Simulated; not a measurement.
A run of the program:

The input input.yaml:

```yaml
crystal:
  lattice:
    - [3.63966418, 0.0, 0.0]
    - [-1.81983209, 3.1520416411, 0.0]
    - [0.0, 0.0, 6.05556247]
  atoms:
    - { symbol: Hf, position: [0.0, 0.0, 0.0] }
    - { symbol: S, position: [0.3333333333, 0.6666666667, 0.23604795] }
    - { symbol: S, position: [0.6666666667, 0.3333333333, 0.76395205] }
kpoints:
  mp_grid: { grid: [6, 6, 4] }
scf:
  occupations: { method: gaussian, width: 0.1 }
  algorithm: density_mixing
hamiltonian:
  xc: rpbe
  dispersion: d3bj
  pseudopotentials: { kind: all_electron, lapw: { basis_error: 0.001 } }
  hubbard:
    sites: [{ species: Hf, l: d, u_eff: 6 }]
    double_counting: fll
    projectors: ortho-atomic
magnetization:
  noncollinear: true
  spin_orbit: true
output:
  forces: true
  stress: true
  eigenvalues: true
  hubbard: {}
```

Potentials or basis: all-electron LAPW, relativistic spinors.

Launch:

```bash
$ dft run input.yaml --threads 2 --pin off --max-ram 6144MiB --backend cpu --events-out ev --progress --plain --runs-dir out
```

Hardware: 2 threads of AMD EPYC 9R45 96-Core Processor (Zen 5) (shared host).

Task: How long does it take, and how much memory?

Result: Run time: 24 s on 2 threads of AMD EPYC 9R45 96-Core Processor (Zen 5), with other jobs on the host, peak memory 0.75 GiB. Counts: scf iterations 10, plane waves 651, k points 24, bands 84.
